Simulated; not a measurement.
# Lattice dynamics at Γ of Li2O (Pnma)

Perturbation theory with PBEsol in a PAW code on the PBEsol cell, ground state and force constants on a 4×6×4 mesh. Calculated for a static, non-magnetic cell.

The symmetry is Pnma (No. 62, orthorhombic); a = 5.062 Å, b = 3.092 Å, c = 5.826 Å in the conventional setting, 7.60 Å³ an atom. Around Li lie 3 O at 1.95–2.08 Å; around Li lie 4 O at 1.94–1.96 Å; around O lie 7 Li at 1.94–2.08 Å.

```
CELL_PARAMETERS angstrom
5.06189 0.00000 0.00000
0.00000 3.09224 0.00000
0.00000 0.00000 5.82613
ATOMIC_POSITIONS crystal
Li 0.01202 0.25000 0.15925
Li 0.14135 0.25000 0.57958
Li 0.35865 0.75000 0.07958
Li 0.48798 0.75000 0.65925
Li 0.51202 0.25000 0.34075
Li 0.64135 0.25000 0.92042
Li 0.85865 0.75000 0.42042
Li 0.98798 0.75000 0.84075
O 0.24586 0.75000 0.39985
O 0.25414 0.25000 0.89985
O 0.74586 0.75000 0.10015
O 0.75414 0.25000 0.60015
```

Optical modes without the longitudinal term:

| ω (cm⁻¹) | degeneracy | IR intensity, summed over the level ((D/Å)²/amu) |
| --- | --- | --- |
| 157 | 1 | 0.00 |
| 185 | 1 | 11.44 |
| 200 | 1 | 6.45 |
| 204 | 1 | 0.00 |
| 251 | 1 | 0.00 |
| 253 | 1 | 0.00 |
| 287 | 1 | 34.87 |
| 301 | 1 | 0.00 |
| 308 | 1 | 0.00 |
| 352 | 1 | 0.00 |
| 365 | 1 | 13.49 |
| 371 | 1 | 0.00 |
| 373 | 1 | 0.00 |
| 377 | 1 | 0.00 |
| 385 | 1 | 24.62 |
| 390 | 1 | 0.00 |
| 407 | 1 | 0.00 |
| 424 | 1 | 5.78 |
| 426 | 1 | 20.92 |
| 437 | 1 | 0.00 |
| 489 | 1 | 0.00 |
| 500 | 1 | 4.13 |
| 521 | 1 | 10.12 |
| 531 | 1 | 0.00 |
| 547 | 1 | 0.00 |
| 558 | 1 | 0.00 |
| 568 | 1 | 0.00 |
| 575 | 1 | 3.10 |
| 594 | 1 | 0.00 |
| 611 | 1 | 0.00 |
| 651 | 1 | 0.00 |
| 656 | 1 | 0.54 |
| 668 | 1 | 0.01 |

All optical modes at Γ are real, from 157 to 668 cm⁻¹ without the longitudinal term; this says nothing of other wave vectors. With the long-range field the highest mode reaches 720 cm⁻¹. Of the real levels 12 are infrared active, the strongest at 287 cm⁻¹.

ε∞: 3.09, 3.08 and 3.12 along x, y and z. With the ions relaxed, ε⁰ is 15.9, 13.8 and 12.2 along x, y and z. Born charges, averaged over directions: Li +0.88 to +1.02, O -1.90 e. The program notes that the ground state's band table doesn't vouch for all the bands that the response reads.

For comparison, on the r2SCAN cell the mean ε∞ is 2.87 with r2SCAN (ground state on 4×8×4; least gap 6.58 eV in its run on 6×8×4 and the special points).

Run times: 7 timed runs behind this took 15 to 83 s of wall time each (median 37 s), on one NVIDIA H100 GPU, with 2 threads of AMD EPYC 7R13 (Zen 3). Of these: PBE relaxation (12 atoms), 15 s; PBE band structure (12 atoms), 19 s; r2SCAN single point (12 atoms), 26 s; PBEsol phonon run, 37 s; r2SCAN relaxation (12 atoms), 39 s; PBEsol relaxation (12 atoms), 44 s. The times give a sense of scale, and aren't a controlled comparison. The hosts were shared with other jobs. The program was a development build.
